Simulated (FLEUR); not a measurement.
Input of a FLEUR MaX-R8.1 (later development tree) run:

Contents of inp.xml:

```xml
<?xml version="1.0" encoding="UTF-8" standalone="no"?>
<fleurInput fleurInputVersion="0.39">
   <comment>
      MnIr                                                                                                
   </comment>
   <calculationSetup>
      <cutoffs Kmax="4.76" Gmax="14.7" GmaxXC="14.7" numbands="0"/>
      <scfLoop itmax="100" minDistance="0.0002" maxIterBroyd="50" imix="Anderson" alpha="0.05" precondParam="0.0" spinf="2.0" sdNocoIR="T"/>
      <coreElectrons ctail="T" frcor="F" kcrel="0" coretail_lmax="0"/>
      <xcFunctional name="PBEs" relativisticCorrections="F"/>
      <magnetism jspins="2"/>
      <soc l_soc="F" theta="0.0" phi="0.0" spav="F"/>
      <expertModes spex="0" secvar="F"/>
      <geometryOptimization l_f="F" forcealpha="1.0" forcemix="BFGS" epsdisp="0.00001" epsforce="0.00001"/>
      <ldaU l_linMix="F" mixParam="0.05" spinf="1.0"/>
   </calculationSetup>
   <cell>
      <bzIntegration valenceElectrons="46.0" mode="hist" fermiSmearingEnergy="0.00183747">
         <kPointListSelection listName="default-1"/>
         <!-- k-points included here -->
         <xi:include xmlns:xi="http://www.w3.org/2001/XInclude" href="kpts.xml"> </xi:include>
      </bzIntegration>
      <!-- symmetry operations included here -->
      <xi:include xmlns:xi="http://www.w3.org/2001/XInclude" href="sym.xml"> </xi:include>
      <bulkLattice scale="1.0">
         <bravaisMatrix>
            <row-1>    5.1511980964019504     0.0000000000000000     0.0000000000000000</row-1>
            <row-2>    0.0000000000000000     5.1511980964019504     0.0000000000000000</row-2>
            <row-3>    0.0000000000000000     0.0000000000000000     6.8842722719177996</row-3>
         </bravaisMatrix>
      </bulkLattice>
   </cell>
   <atomSpecies>
      <species name="Iridium (I.600" element="Ir" atomicNumber="77">
         <mtSphere radius="2.36" gridPoints="791" logIncrement="0.017"/>
         <atomicCutoffs lmax="10" lnonsphr="10"/>
         <electronConfig flipSpins="F">
            <coreConfig>(1s1/2) (2s1/2) (2p1/2) (2p3/2) (3s1/2) (3p1/2) (3p3/2) (4s1/2) (3d3/2) (3d5/2) (4p1/2) (4p3/2) (4d3/2) (4d5/2)</coreConfig>
            <valenceConfig>(4f5/2) (4f7/2) (5s1/2) (5p1/2) (5p3/2) (6s1/2) (5d3/2) (5d5/2)</valenceConfig>
            <stateOccupation state="(5d3/2)" spinUp="1.4" spinDown="1.4"/>
            <stateOccupation state="(5d5/2)" spinUp="2.4" spinDown="1.8"/>
         </electronConfig>
         <energyParameters s="6" p="6" d="5" f="5"/>
         <ldaU l="2" U="3" J="0.0" l_amf="F"/>
         <lo type="SCLO" l="0" n="5" eDeriv="0"/>
         <lo type="SCLO" l="0" n="5" eDeriv="1"/>
         <lo type="SCLO" l="1" n="5" eDeriv="0"/>
         <lo type="SCLO" l="1" n="5" eDeriv="1"/>
         <lo type="SCLO" l="3" n="4" eDeriv="0"/>
         <lo type="SCLO" l="3" n="4" eDeriv="1"/>
      </species>
      <species name="Manganese 4.001" element="Mn" atomicNumber="25">
         <mtSphere radius="2.06" gridPoints="687" logIncrement="0.018"/>
         <atomicCutoffs lmax="8" lnonsphr="8"/>
         <electronConfig flipSpins="F">
            <coreConfig>(1s1/2) (2s1/2) (2p1/2) (2p3/2)</coreConfig>
            <valenceConfig>(3s1/2) (3p1/2) (3p3/2) (4s1/2) (3d3/2) (3d5/2)</valenceConfig>
            <stateOccupation state="(3d3/2)" spinUp="1.5005" spinDown="0.4995"/>
            <stateOccupation state="(3d5/2)" spinUp="3.0" spinDown="0.0"/>
         </electronConfig>
         <energyParameters s="4" p="4" d="3" f="4"/>
         <ldaU l="2" U="3" J="0.0" l_amf="F"/>
         <lo type="SCLO" l="0" n="3" eDeriv="0"/>
         <lo type="SCLO" l="1" n="3" eDeriv="0"/>
         <lo type="SCLO" l="1" n="3" eDeriv="1"/>
         <lo type="SCLO" l="3" n="4" eDeriv="2"/>
      </species>
   </atomSpecies>
   <atomGroups>
      <atomGroup species="Iridium (I.600">
         <relPos label="                   1">.0000000000 .0000000000 .0000000000</relPos>
         <force calculate="T" relaxXYZ="TTT"/>
      </atomGroup>
      <atomGroup species="Manganese 4.001">
         <relPos label="                   2">1.000/2.000 1.000/2.000 1.000/2.000</relPos>
         <force calculate="T" relaxXYZ="TTT"/>
      </atomGroup>
   </atomGroups>
   <output dos="F" band="F" slice="F">
      <checks vchk="F" cdinf="F"/>
      <bandDOS minEnergy="-.5*Htr" maxEnergy="0.5*Htr" sigma="0.015" storeEVData="T"/>
      <vacuumDOS vacdos="F" integ="F" star="F" nstars="0" locx1="0.0" locy1="0.0" locx2="0.0" locy2="0.0" nstm="0" tworkf="0.0"/>
      <unfoldingBand unfoldBand="F" supercellX="1" supercellY="1" supercellZ="1"/>
      <plotting iplot="0" polar="F">
         <plot TwoD="T" vec1="  1.0  0.0  0.0" vec2="  0.0  1.0  0.0" vec3="  0.0  0.0  1.0" zero="  0.0  0.0  0.0" file="plot"/>
      </plotting>
      <chargeDensitySlicing numkpt="0" minEigenval="0.0" maxEigenval="0.0" nnne="0" pallst="F"/>
      <specialOutput eonly="F"/>
      <moessbauerParams electricFieldGradient="T" isomerShift="T" coreHyperfine="T" valenceHyperfine="T"/>
      <magneticCircularDichroism mcd="F" energyLo="-10.0" energyUp="0.0"/>
   </output>
  <!-- We include the file relax.xml here to enable relaxations (see documentation) -->
  <xi:include xmlns:xi="http://www.w3.org/2001/XInclude" href="relax.xml"> <xi:fallback/> </xi:include>
</fleurInput>
```

Contents of crystal.txt:

```
MnIr
&input cartesian=F /
2.7258966415  0.0000000000  0.0000000000
0.0000000000  2.7258966415  0.0000000000
0.0000000000  0.0000000000  3.6430000000
1.8897261246
1.0 1.0 1.0

2
77 0.0000000000  0.0000000000  0.0000000000 : 0.600
25 0.5000000000  0.5000000000  0.5000000000 : 4.001

&kpt div1=8 div2=8 div3=6 gamma=T /
```

The input inp.xml (dos):

```
<?xml version="1.0" encoding="UTF-8" standalone="no"?>
<fleurInput fleurInputVersion="0.39">
   <comment>
      MnIr                                                                                                
   </comment>
   <calculationSetup>
      <cutoffs Kmax="4.76" Gmax="14.7" GmaxXC="14.7" numbands="0"/>
      <scfLoop itmax="100" minDistance="0.0002" maxIterBroyd="50" imix="Anderson" alpha="0.05" precondParam="0.0" spinf="2.0" sdNocoIR="T"/>
      <coreElectrons ctail="T" frcor="F" kcrel="0" coretail_lmax="0"/>
      <xcFunctional name="PBEs" relativisticCorrections="F"/>
      <magnetism jspins="2"/>
      <soc l_soc="F" theta="0.0" phi="0.0" spav="F"/>
      <expertModes spex="0" secvar="F"/>
      <geometryOptimization l_f="F" forcealpha="1.0" forcemix="BFGS" epsdisp="0.00001" epsforce="0.00001"/>
      <ldaU l_linMix="F" mixParam="0.05" spinf="1.0"/>
   </calculationSetup>
   <cell>
      <bzIntegration valenceElectrons="46.0" mode="hist" fermiSmearingEnergy="0.00183747">
         <kPointListSelection listName="default-1"/>
         <!-- k-points included here -->
         <xi:include xmlns:xi="http://www.w3.org/2001/XInclude" href="kpts.xml"> </xi:include>
      </bzIntegration>
      <!-- symmetry operations included here -->
      <xi:include xmlns:xi="http://www.w3.org/2001/XInclude" href="sym.xml"> </xi:include>
      <bulkLattice scale="1.0">
         <bravaisMatrix>
            <row-1>    5.1511980964019504     0.0000000000000000     0.0000000000000000</row-1>
            <row-2>    0.0000000000000000     5.1511980964019504     0.0000000000000000</row-2>
            <row-3>    0.0000000000000000     0.0000000000000000     6.8842722719177996</row-3>
         </bravaisMatrix>
      </bulkLattice>
   </cell>
   <atomSpecies>
      <species name="Iridium (I.600" element="Ir" atomicNumber="77">
         <mtSphere radius="2.36" gridPoints="791" logIncrement="0.017"/>
         <atomicCutoffs lmax="10" lnonsphr="10"/>
         <electronConfig flipSpins="F">
            <coreConfig>(1s1/2) (2s1/2) (2p1/2) (2p3/2) (3s1/2) (3p1/2) (3p3/2) (4s1/2) (3d3/2) (3d5/2) (4p1/2) (4p3/2) (4d3/2) (4d5/2)</coreConfig>
            <valenceConfig>(4f5/2) (4f7/2) (5s1/2) (5p1/2) (5p3/2) (6s1/2) (5d3/2) (5d5/2)</valenceConfig>
            <stateOccupation state="(5d3/2)" spinUp="1.4" spinDown="1.4"/>
            <stateOccupation state="(5d5/2)" spinUp="2.4" spinDown="1.8"/>
         </electronConfig>
         <energyParameters s="6" p="6" d="5" f="5"/>
         <ldaU l="2" U="3" J="0.0" l_amf="F"/>
         <lo type="SCLO" l="0" n="5" eDeriv="0"/>
         <lo type="SCLO" l="0" n="5" eDeriv="1"/>
         <lo type="SCLO" l="1" n="5" eDeriv="0"/>
         <lo type="SCLO" l="1" n="5" eDeriv="1"/>
         <lo type="SCLO" l="3" n="4" eDeriv="0"/>
         <lo type="SCLO" l="3" n="4" eDeriv="1"/>
      </species>
      <species name="Manganese 4.001" element="Mn" atomicNumber="25">
         <mtSphere radius="2.06" gridPoints="687" logIncrement="0.018"/>
         <atomicCutoffs lmax="8" lnonsphr="8"/>
         <electronConfig flipSpins="F">
            <coreConfig>(1s1/2) (2s1/2) (2p1/2) (2p3/2)</coreConfig>
            <valenceConfig>(3s1/2) (3p1/2) (3p3/2) (4s1/2) (3d3/2) (3d5/2)</valenceConfig>
            <stateOccupation state="(3d3/2)" spinUp="1.5005" spinDown="0.4995"/>
            <stateOccupation state="(3d5/2)" spinUp="3.0" spinDown="0.0"/>
         </electronConfig>
         <energyParameters s="4" p="4" d="3" f="4"/>
         <ldaU l="2" U="3" J="0.0" l_amf="F"/>
         <lo type="SCLO" l="0" n="3" eDeriv="0"/>
         <lo type="SCLO" l="1" n="3" eDeriv="0"/>
         <lo type="SCLO" l="1" n="3" eDeriv="1"/>
         <lo type="SCLO" l="3" n="4" eDeriv="2"/>
      </species>
   </atomSpecies>
   <atomGroups>
      <atomGroup species="Iridium (I.600">
         <relPos label="                   1">.0000000000 .0000000000 .0000000000</relPos>
         <force calculate="T" relaxXYZ="TTT"/>
      </atomGroup>
      <atomGroup species="Manganese 4.001">
         <relPos label="                   2">1.000/2.000 1.000/2.000 1.000/2.000</relPos>
         <force calculate="T" relaxXYZ="TTT"/>
      </atomGroup>
   </atomGroups>
   <output dos="T" band="F" slice="F">
      <checks vchk="F" cdinf="F"/>
      <bandDOS minEnergy="-0.8*Htr" maxEnergy="0.5*Htr" sigma="0.005" storeEVData="T"/>
      <vacuumDOS vacdos="F" integ="F" star="F" nstars="0" locx1="0.0" locy1="0.0" locx2="0.0" locy2="0.0" nstm="0" tworkf="0.0"/>
      <unfoldingBand unfoldBand="F" supercellX="1" supercellY="1" supercellZ="1"/>
      <plotting iplot="0" polar="F">
         <plot TwoD="T" vec1="  1.0  0.0  0.0" vec2="  0.0  1.0  0.0" vec3="  0.0  0.0  1.0" zero="  0.0  0.0  0.0" file="plot"/>
      </plotting>
      <chargeDensitySlicing numkpt="0" minEigenval="0.0" maxEigenval="0.0" nnne="0" pallst="F"/>
      <specialOutput eonly="F"/>
      <moessbauerParams electricFieldGradient="T" isomerShift="T" coreHyperfine="T" valenceHyperfine="T"/>
      <magneticCircularDichroism mcd="F" energyLo="-10.0" energyUp="0.0"/>
   </output>
  <!-- We include the file relax.xml here to enable relaxations (see documentation) -->
  <xi:include xmlns:xi="http://www.w3.org/2001/XInclude" href="relax.xml"> <xi:fallback/> </xi:include>
</fleurInput>
```

Potentials or basis: all-electron, FLAPW.

Run with:

```bash
$ inpgen -f crystal.txt -profile fastHighL
$ # inp.xml edited to the form shown
$ fleur_MPI
$ fleur_MPI   # second run, on inp.xml (dos)
```

**Question.** Estimate the net moment.

**Answer.** 3.64 μB per cell.

**Question.** Estimate the band gap on the k mesh.

**Answer.** None (metal or under the smearing width).

States per cell in windows of 1 eV (zero at the Fermi level; states under -8 eV left out):
| from (eV) | up | down |
| --- | --- | --- |
| -8.0 | 0.18 | 0.15 |
| -7.0 | 0.84 | 0.26 |
| -6.0 | 1.36 | 0.77 |
| -5.0 | 1.61 | 1.26 |
| -4.0 | 2.10 | 1.08 |
| -3.0 | 1.30 | 0.95 |

Caveat: the U is typed as a test and isn't derived for this compound. The state reached can hang on the start; a lower one may exist.

Time and hardware: the FLEUR run behind this (2 atoms in its input) took 3.3 min of wall time on one thread of Arm Neoverse V2. The command was `inpgen -f crystal.txt -profile fastHighL; fleur_MPI; fleur_MPI (dos)`. The host was shared, so the time is rough.
